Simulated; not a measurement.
# CrTe2 under changes of volume

One of the cells (26.710 Å³/atom); the others are scaled copies at fixed shape and fractional positions:

```
Te Cr
1.0
     3.86326    0.00000    0.00000
    -1.93163    3.34568    0.00000
     0.00000    0.00000    6.19955
Te Cr
2 1
Direct
  0.66667 0.33333 0.74788
  0.33333 0.66667 0.25212
  0.00000 0.00000 0.50000
```

The cell is a database's computed one.

```yaml
Program: an electronic-structure code
Functional: PBEsol
Potentials_or_basis: built-in PAW
Cutoff: "420 eV (not typed: the program's choice for these potentials)"
k_mesh: 8 × 8 × 5
Occupations: fermi-dirac, width 0.05 eV
Spin: collinear spin, ferromagnetic start
Starting_moments: "[0.0, 0.0, 3.0] μB"
```

```csv
volume (Å³/atom),energy over the lowest point (meV/atom),pressure (GPa),moment (μB per cell),largest force (eV/Å)
25.108,0.00,-0.2,2.47,0.224
25.642,3.01,-1.6,2.49,0.058
26.176,10.20,-2.8,2.51,0.095
26.710,?,?,?,?
27.244,35.43,-4.8,2.53,0.364
27.779,52.67,-5.6,2.53,0.483
28.313,72.53,-6.3,2.54,0.592
```

What does the run at 26.710 Å³/atom give?

Energy over the lowest point 21.14 meV/atom; pressure -3.8 GPa; moment 2.52 μB per cell; largest force 0.235 eV/Å.

Worked out: A Birch-Murnaghan fit of order 3 (a polynomial in V^(-2/3)) to the other rows has its minimum at 25.03 Å³/atom, just outside them, with B0 = V·E''(V) = 68 GPa and B' = 4.5 at fixed shape and positions, which overstates the stiffness. It gives 21.15 meV/atom at 26.710 Å³/atom, against the run's 21.14, and -dE/dV = -3.8 GPa, against -3.8. A parabola through the other rows of the moment, of slope 0.0207 μB per Å³/atom there, gives 2.52 μB, against the run's 2.52.

Energies are extrapolated to zero smearing.

Caveats: this functional lacks dispersion, which binds the layers, so the pressure and a relaxed spacing across them are unreliable; a cell with one magnetic atom can't hold antiferromagnetic order, which such compounds often take; the PAW data sets come from PBE, with cores solved anew for the run's functional, which leaves a small shift of forces and pressure.

Cost: 7 timed runs behind this (PBEsol single point; inputs of 3 atoms) took 7 to 9.3 s of wall time each (median 7.6 s), on 2 threads of Arm Neoverse V2. Launch command: `dft run input.yaml --threads 2 --pin off --max-ram 5632MiB --backend cpu --events-out ev --progress --plain --runs-dir out`. The hosts were shared with other jobs. The program was a development build.
